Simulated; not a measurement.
# In2Pt (Damiaoite) (Fm-3m): notebook

Aim: see how the results for In2Pt (Damiaoite) move with the level of theory and the settings. Levels: PBE, LDA. Tasks: band structure.

All numbers are computed with an electronic-structure code; they aren't measurements. Logs are shortened: lines on timing, memory, paths and dates and some standing lists are left out, and cuts for length are marked.

**1. Starting point**

It takes space group Fm-3m (No. 225, cubic). Conventional cell: a = 6.364 Å, b = 6.364 Å, c = 6.364 Å, α = 90.00°, β = 90.00°, γ = 90.00°. Pt (site symmetry m-3m) is surrounded by 8 In at 2.76 Å. In (site symmetry -43m) has 4 Pt at 2.76 Å as nearest neighbours.

**2. Band structure, PBE**

Contents of input.yaml:

```yaml
crystal:
  lattice:
    - [0.0, 3.182, 3.182]
    - [3.182, 0.0, 3.182]
    - [3.182, 3.182, 0.0]
  atoms:
    - { symbol: Pt, position: [0.0, 0.0, 0.0] }
    - { symbol: In, position: [0.75, 0.75, 0.75] }
    - { symbol: In, position: [0.25, 0.25, 0.25] }
hamiltonian:
  xc: pbe
  pseudopotentials: { kind: paw }
kpoints:
  mp_grid: { grid: [7, 7, 7] }
  band_path:
    path:
      - [[0.0, 0.0, 0.0], [0.5, 0.0, 0.5], [0.5, 0.25, 0.75], [0.375, 0.375, 0.75], [0.0, 0.0, 0.0], [0.5, 0.5, 0.5], [0.625, 0.25, 0.625], [0.5, 0.25, 0.75], [0.5, 0.5, 0.5], [0.375, 0.375, 0.75]]
      - [[0.625, 0.25, 0.625], [0.5, 0.0, 0.5]]
    npoints: 14
scf:
  occupations: { method: fermi_dirac, width: 0.05 }
  n_extra_bands: 7
output:
  forces: true
  stress: true
  eigenvalues: true
  fatbands: false
```

Potentials or basis: built-in PAW.

Command:

```bash
dft run input.yaml --threads 2 --pin off --max-ram 5632MiB --backend cpu --events-out ev --progress --plain --runs-dir out
```

Log:

```text
Warning: RAYON_NUM_THREADS=2 ignored (pool sized by the plan → 2); use --threads N
scf.n_extra_bands = 7 over 22 filled bands (N_el = 44.0): the run solves 29 bands
Engine: dft, x86_64-unknown-linux-gnu
Pseudopotentials: kind: paw
Pseudopotential: Pt, paw, valence charge 18, recommended cutoff 420 eV (normal), Pt.paw
Pseudopotential: In, paw, valence charge 13, recommended cutoff 420 eV (normal), In.paw
Functional definition: PBE
  parameter kappa = 0.804
  parameter beta = 0.06672455060314922
  exchange = pbe_x(kappa = kappa, mu = beta*pi^2/3)
  correlation = pbe_c(beta = beta)
Crystal: 3 atoms, lattice volume = 64.436 Å³
Basis set: ecut = 420 eV, 1243 PW (Γ), exchange–correlation on 64×64×64 points (8 copies of the dense FFT grid, shifted against one another)
Bands: 29, of which v1, the nominal top of the filled ones, is band 22 counted from 1 (21 counted from 0)
Symmetry: 48 space group operations
Space group: Fm-3m (ITA 225), of the structure as read, at distance tolerance 4.0e-5 Å
k-points: 20 of 343
Non-local potential: Pt, projectors of the file, l = 0: 3, l = 1: 2, l = 2: 2, l = 3: 1
Non-local potential: In, projectors of the file, l = 0: 2, l = 1: 2, l = 2: 2, l = 3: 2
PAW form: soft (Blöchl's): semilocal exchange-correlation on the pseudo side does not see the compensation charge
PAW one-centre angular grid: Pt, 590 points (default); XC on 64 Gauss nodes
PAW one-centre angular grid: In, 590 points (default); XC on 64 Gauss nodes
Initial density: superposition of atomic densities (neutral atoms: chi_scale 0, normalization atom), corrected by the library's trained network
Initial wavefunctions: pseudopotential atomic-orbital guess
Functional: x = pbe(κ = 0.804, μ = 0.2195149727645171), c = pbe(β = 0.06672455060314922)
SCF iter   1: F=—  HF=-23720.058799 eV  |F-HF|=—  |Δ(HF+E_count)|=         —  Δρ=1.06e-3  dr2=4.96e-4  ethr=1.77e-3  ⟨swp⟩=6.0  Hψ=2412  notcnv=0
preconditioner: auto → LDOS  [insulator: Δε(μ)=0.161 eV  Ē_g=15.357 eV  σ=0.050 eV  W_gap=0.63  n_scr=14 (ndim 8)  ℏωp=27.8 eV  f_vac=0.035  D(μ)=1.60/eV (n_scr^D=14)  ε∞_Penn≈4.3  β→1.0]
SCF iter   2: F=—  HF=-23720.059470 eV  |F-HF|=—  |Δ(HF+E_count)|=   6.71e-4  Δρ=3.68e-4  dr2=7.49e-5  ethr=1.13e-6  ⟨swp⟩=3.0  Hψ=1302  notcnv=0  defer=18
SCF iter   3: F=—  HF=-23720.059454 eV  |F-HF|=—  |Δ(HF+E_count)|=   1.60e-5  Δρ=1.52e-4  dr2=1.55e-5  ethr=1.70e-7  ⟨swp⟩=2.0  Hψ=983  notcnv=0  defer=18
SCF iter   4: F=—  HF=-23720.059451 eV  |F-HF|=—  |Δ(HF+E_count)|=   2.48e-6  Δρ=5.75e-5  dr2=2.24e-6  ethr=3.51e-8  ⟨swp⟩=2.0  Hψ=623  notcnv=0  defer=18
SCF iter   5: F=—  HF=-23720.059451 eV  |F-HF|=—  |Δ(HF+E_count)|=   1.45e-7  Δρ=1.72e-5  dr2=1.40e-7  ethr=5.08e-9  ⟨swp⟩=3.0  Hψ=1000  notcnv=0  defer=18
SCF iter   6: F=-23720.059451 eV  HF=-23720.059451 eV  |F-HF|=1.18e-9  |Δ(HF+E_count)|=   2.68e-8  Δρ=2.06e-6  dr2=1.79e-9  ethr=2.27e-10  ⟨swp⟩=7.8  Hψ=2562  notcnv=0
SCF 1 converged in 6 iterations: F = -23720.059451 eV  dr2 = 1.79e-9
NSCF: frozen V_eff on 142 k-points
SCF converged after 6 iterations
Free energy (F): -23720.059451 eV
Harris-Foulkes:  -23720.059451 eV  (|F-HF|=1.18e-9)
Internal energy: -23720.046346 eV  (E = F + TS)
E sigma→0 (E₀):  -23720.052899 eV
Entropy (-TS):   -0.013105 eV (-4.368 meV/atom)
Fermi energy:    13.634786 eV
--- Per-component energies (eV) ---
  E_band       = -261.256792
  E_kinetic    = 1128.568688
  E_local      = -4324.630414  (includes V_loc(G=0)·N_el)
  E_nonlocal   = 933.813873
  E_hartree    = 1701.675107
  E_xc         = -694.424133
  E_vxc        = -504.313529  (∫ρ·V_xc dr)
  E_paw        = -17765.343379  (= ΣΔE_a)
  E_vpaw       = -898.046192  (= ΣTr[D̂ρ^β])
  E_aug_tail   = 0.000239  (compensation charges beyond the density's cutoff)
  E_ewald      = -4699.706327
  E_smearing   = -0.013105  (= −TS)
  E_closure    = 0.000000  (closes the sum)
  Σ components = -23720.059451   (vs F -23720.059451, Δ=0.00e0)
--- Forces (eV/Å), atoms counted from 1 ---
  atom   1  Pt    -0.00000000     0.00000000     0.00000000
  atom   2  In    -0.00000000     0.00000000    -0.00000000
  atom   3  In     0.00000000     0.00000000     0.00000000
  max |Σ_I F_I| component: 7.86e-17 eV/Å
--- Stress (GPa, compression-positive) ---
        5.573200       0.000000      -0.000000
        0.000000       5.573200      -0.000000
       -0.000000       0.000000       5.573200
  P = ⅓ Tr σ = 5.5732 GPa (55.732 kbar)
--- Band table (eV; the first three rows and the last of 20) ---
  k-point 0: bands = ["-84.6962", "-38.9490", "-38.9490", "-38.9490", "-1.1330", "-1.1330", "-0.9440", "-0.9440", "-0.9440", "-0.6195", "-0.6195", "-0.6195", "-0.3852", "-0.3852", "3.6898", "9.3897", "9.3897", "9.3897", "10.7573", "10.7573", "14.7072", "18.0947", "18.0947", "18.0947", "18.4038", "18.4038", "18.4038", "19.3748", "19.6996"]
  k-point 1: bands = ["-84.6962", "-38.9491", "-38.9490", "-38.9490", "-1.0973", "-1.0973", "-0.9445", "-0.9274", "-0.9274", "-0.6341", "-0.6341", "-0.6261", "-0.4254", "-0.4254", "3.9500", "9.0838", "9.4895", "9.4895", "10.7105", "10.7105", "14.4659", "15.9887", "17.0161", "17.0161", "18.8310", "18.9756", "18.9756", "19.3485", "20.1488"]
  k-point 2: bands = ["-84.6962", "-38.9494", "-38.9490", "-38.9490", "-0.9976", "-0.9976", "-0.9253", "-0.8811", "-0.8811", "-0.6764", "-0.6764", "-0.6646", "-0.5343", "-0.5343", "4.6992", "8.4139", "9.6923", "9.6923", "10.6646", "10.6646", "12.3543", "15.9261", "15.9261", "16.2332", "18.0085", "18.7309", "18.7309", "20.5225", "21.6358"]
  k-point 19: bands = ["-84.6962", "-38.9495", "-38.9493", "-38.9490", "-0.9603", "-0.9538", "-0.9397", "-0.8577", "-0.7697", "-0.7590", "-0.7201", "-0.6540", "-0.6183", "-0.5680", "7.5004", "7.7955", "8.9799", "9.6117", "10.4744", "10.6585", "11.1297", "11.3976", "12.8668", "17.3405", "19.2287", "19.8476", "20.9555", "22.5636", "24.5082"]
```

bands.tsv:

```text
# k_distance	band_0	band_1	band_2	band_3	band_4	band_5	band_6	band_7	band_8	band_9	band_10	band_11	band_12	band_13	band_14	band_15	band_16	band_17	band_18	band_19	band_20	band_21	band_22	band_23	band_24	band_25	band_26	band_27	band_28
# fermi_ev = 13.634786
[... 159 lines left out ...]
6.312749	-98.330953	-52.584561	-52.583836	-52.583836	-14.703921	-14.687652	-14.545051	-14.415538	-14.415482	-14.382291	-14.382107	-14.353906	-14.217491	-14.030649	-6.006966	-5.605862	-5.480067	-3.080902	-3.078139	-2.909218	-2.582482	-1.551464	-1.540319	1.582713	3.570850	10.140402	10.155152	11.079880	11.390480
6.337682	-98.330955	-52.584567	-52.583842	-52.583842	-14.704401	-14.688079	-14.544928	-14.415673	-14.415673	-14.381951	-14.381951	-14.354222	-14.217206	-14.029996	-6.007442	-5.608569	-5.478823	-3.080374	-3.080374	-2.906537	-2.573581	-1.546860	-1.546860	1.571222	3.562123	10.187013	10.187013	11.072309	11.340120
```

It took 3.7 s on 2 threads of AMD EPYC 7R43 (Zen 3), shared host; peak memory 0.45 GiB.

Results:

* Free energy: -23720.0595 eV
* Pressure: 5.6 GPa
* Band gap on the k mesh: none (metal or under the smearing width)

Levels at the corners of the path, in eV from the Fermi level:
| point | band 21 | band 22 | band 23 | band 24 | band 25 | band 26 |
| --- | --- | --- | --- | --- | --- | --- |
| Γ | 1.07 | 4.46 | 4.46 | 4.46 | 4.77 | 4.77 |
| X | -2.57 | -1.55 | -1.55 | 1.57 | 3.56 | 10.19 |
| W | -2.52 | -2.52 | -1.04 | 4.79 | 4.79 | 6.28 |
| K | -2.64 | -1.93 | -0.56 | 2.47 | 5.48 | 7.67 |
| Γ | 1.07 | 4.46 | 4.46 | 4.46 | 4.77 | 4.77 |
| L | -2.87 | 1.48 | 1.48 | 3.30 | 3.47 | 4.86 |
| U | -2.64 | -1.93 | -0.56 | 2.47 | 5.48 | 7.67 |
| W | -2.52 | -2.52 | -1.04 | 4.79 | 4.79 | 6.28 |
| L | -2.87 | 1.48 | 1.48 | 3.30 | 3.47 | 4.86 |
| K | -2.64 | -1.93 | -0.56 | 2.47 | 5.48 | 7.67 |
| U | -2.64 | -1.93 | -0.56 | 2.47 | 5.48 | 7.67 |
| X | -2.57 | -1.55 | -1.55 | 1.57 | 3.56 | 10.19 |

Caveat: spin-orbit coupling is left out, which moves the levels of the heavy elements.

(Part 1 of 2 ends here.)
